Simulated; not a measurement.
**Al$_{3}$Cu: clamped-ion strain scan**

The calculation used DFT PBEsol, scalar-relativistic, plane waves, PAW. The runs took a 420 eV cutoff, a Γ-centred 18×18×6 mesh and Gaussian smearing (0.15 eV). No spin polarisation. Energies are free energies at this smearing, counted from the undisturbed cell; pressure is positive in compression.

The undisturbed cell (relaxed at this level; it needn't be the usual structure):

```xyz
4
Lattice="2.7797 0.0000 0.0000 0.0000 2.7797 0.0000 0.0000 0.0000 7.6030" Properties=species:S:1:pos:R:3 pbc="T T T"
Al    0.0000    0.0000    3.8015
Al    1.3898    1.3898    1.6779
Al    1.3898    1.3898    5.9251
Cu    0.0000    0.0000    0.0000
```

The cell is strained by ε times the Voigt pattern (1, -1, 0, 0, 0, 0) (xx, yy, zz, yz, xz, xy; engineering shear) with fractional coordinates fixed. The cell is metallic on the mesh throughout.

Problem. Over the sampled range (-0.0600 to 0.0525), is the undisturbed cell the lowest point?

Solution. Yes, every other sampled point lies higher.

The scan:

| ε | ΔE (meV/atom) |
| --- | --- |
| -0.0600 | 35.1 |
| -0.0300 | 11.0 |
| 0.0000 | 0.0 |
| 0.0075 | 0.8 |
| 0.0150 | 3.1 |
| 0.0225 | 6.7 |
| 0.0375 | 15.9 |
| 0.0450 | 21.4 |
| 0.0525 | 27.7 |

Cost: 9 of the runs behind this (PBEsol single point; inputs of 4 atoms) needed 36 to 58 s of wall time each (median 46 s), on 1 to 2 threads of AMD EPYC (Zen 3) or Arm Neoverse N1. Launch command of the longest: `dft run input.yaml --threads 1 --pin off --max-ram 2560MiB --backend cpu --events-out ev --progress --plain --runs-dir out`. The hosts were shared, and the program was a development build.
